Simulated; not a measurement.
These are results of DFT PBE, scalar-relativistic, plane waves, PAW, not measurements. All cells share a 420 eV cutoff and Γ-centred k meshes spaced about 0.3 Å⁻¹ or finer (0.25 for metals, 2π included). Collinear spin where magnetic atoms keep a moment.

A is a structure of MoIr₃ on record, a cell as deposited in COD. B is the lowest cell that a search over 23 trial structures found, relaxed at this level.

A. Space group P6_3/mmc (No. 194), hexagonal, a = 5.487 Å, c = 4.385 Å. Around Mo lie 12 Ir at 2.70–2.74 Å; around Ir lie 4 Mo at 2.70–2.74 Å and 8 Ir at 2.71–2.75 Å.

B. Space group P6_3/mmc (No. 194), hexagonal, a = 5.537 Å, c = 4.412 Å. Around Mo lie 12 Ir at 2.73–2.77 Å; around Ir lie 8 Ir at 2.72–2.77 Å and 4 Mo at 2.73–2.77 Å.

Question: Relax A in the same way. Is it the structure of B, and which is lower?

Answer: A relaxes into the same structure; its volume changes by 2.5 % to 14.64 Å³/atom. A ends with no moments, B has no moments. The two are level, and the search found it.

Spin–orbit coupling, which can matter for Ir, is left out. Some structure types and database cells were kept out of the candidates from the start, so a known form may be missing.

Of two of the runs behind this (PBE cell relaxation; inputs of 8 atoms), the shorter needed 44 s of wall time and the longer 50 s, on one thread of Intel Xeon Platinum 8488C (Sapphire Rapids). Launch command: `dft run input.yaml --threads 1 --pin off --max-ram 2560MiB --backend cpu --events-out ev --progress --plain --runs-dir out`. The hosts were shared, and the program was a development build.
